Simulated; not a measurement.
Runs of the program on ScS. The structure is cubic, space group Fm-3m (No. 225). Conventional cell: a = 5.166 Å, b = 5.166 Å, c = 5.166 Å, α = 90.00°, β = 90.00°, γ = 90.00°. Sc (site symmetry m-3m) is surrounded by 6 S at 2.58 Å. S (site symmetry m-3m) is surrounded by 6 Sc at 2.58 Å.

| task | level | potentials or basis | spin | U | cell | cutoff (eV) | smearing | driver | hubbard projectors | double counting | points for each segment of the path | other keys | gap on the mesh (eV) | pressure (GPa) |
| --- | --- | --- | --- | --- | --- | --- | --- | --- | --- | --- | --- | --- | --- | --- |
| projected density of states | PBE+D4+U | JTH PAW | off | Sc d U = 5.3 eV | as given | 1350 | methfessel-paxton 0.05 eV | chain | ortho-atomic | fll (the default) | - | - | none | (a) |
| band structure | PBEsol | built-in PAW polarizable | off | - | as given | 420 | tetrahedron | chain | - | - | 14 | - | none | -1.2 |
| band structure | PBEsol | built-in PAW polarizable | off | - | as given | 420 | tetrahedron | - | - | - | 14 | - | none | -1.2 |
| electron localisation function | r2SCAN+U | built-in PAW accurate | collinear, program default start | Sc d U = 3 eV | volume scaled by 0.88 | 920 | methfessel-paxton 0.05 eV | chain | atomic | fll | - | scf.lower_state_search = off; basis.xc_grid = 1; … | none | 27.5 |

Alike in all rows: k mesh 9 × 9 × 9.

Problem. Fill in the values left out.

Solution. (a) 7.8.

Caveats: with tetrahedron occupations forces and stress needn't match the slope of the energy (some runs); U without spin polarisation on a metal has little footing (some runs); pairwise dispersion overbinds metals, which lowers pressure and volume (some runs); the PAW data sets come from PBE, with cores solved anew for the run's functional, which leaves a small shift of forces and pressure (some runs); the PAW data sets were made with another functional, which shifts forces and pressure a little (some runs).

A gap of «none» marks a metal or a gap under the smearing width.

Run times: 4 timed runs behind this (inputs of 2 atoms) took 1.3 to 12 s of wall time each, on 2 threads of Arm Neoverse V1. The hosts were shared, so the times are rough. The program was a development build.
